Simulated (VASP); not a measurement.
Wanted: the native input for a VASP 6.6.1 run.

| Property | Result |
| --- | --- |
| Task | relaxation of cell and atoms |
| Functional | PBEsol |
| Potentials or basis | VASP PAW PBE potentials, release 64 (Ba_sv, Sn_d) |
| Cutoff | 600 eV |
| k mesh | 9 × 9 × 6 |
| Occupations | gaussian, width 0.1 eV |
| Spin | no spin polarisation |
| Further INCAR settings | ALGO = Normal; EDIFF = 1e-07; IBRION = 2; EDIFFG = -0.004; NSW = 80; ISIF = 3 |

The structure of BaSn5 lies in POSCAR:

```
BaSn5
1.0
    5.3873463200      0.0000000000      0.0000000000
   -2.6936731600      4.6655787800      0.0000000000
    0.0000000000      0.0000000000      7.3130572600
Ba Sn
1 5
Direct
    0.0000000000      0.0000000000      0.5000000000
    0.6666666700      0.3333333300      0.7959949600
    0.0000000000      0.0000000000      0.0000000000
    0.6666666700      0.3333333300      0.2040050400
    0.3333333300      0.6666666700      0.2040050400
    0.3333333300      0.6666666700      0.7959949600
```

The cell is a database's computed one.

One way to write it, as run:

INCAR

```
  ALGO = Normal
  EDIFF = 1E-7
  EDIFFG = -0.004
  ENCUT = 600
  GGA = PS
  IBRION = 2
  ISIF = 3
  ISMEAR = 0
  LASPH = T
  LCHARG = F
  LREAL = F
  LWAVE = F
  NELM = 60
  NSW = 80
  PREC = Accurate
  SIGMA = 0.1
```

KPOINTS

```
k-points
0
Gamma
  9 9 6
```

Potentials or basis: VASP PAW PBE potentials, release 64 (Ba_sv, Sn_d).

The run is started by

```bash
$ cat potpaw_PBE.64/Ba_sv/POTCAR potpaw_PBE.64/Sn_d/POTCAR > POTCAR
$ mpirun -np 1 vasp_std > vasp.out
```

It gave:

The relaxed volume is 29.22 Å³/atom, the relaxed cell is a = 5.345 Å, b = 5.345 Å, c = 7.085 Å, α = 90.00°, β = 90.00°, γ = 120.00° and the space group after relaxing (to 0.05 Å) is P6/mmm (No. 191). The energy gained by relaxing is 8.7 meV/atom, the ionic steps are 8 and the pressure after relaxing is 0.0 GPa. The band gap on the k mesh is none (metal or under the smearing width).

Caveat: the PAW data sets were made with another functional, which shifts forces and pressure a little.

Run time: 39 min on 1 thread of Intel(R) Xeon(R) Platinum 8375C CPU @ 2.90GHz (Ice Lake) (shared host), peak memory 0.67 GiB.
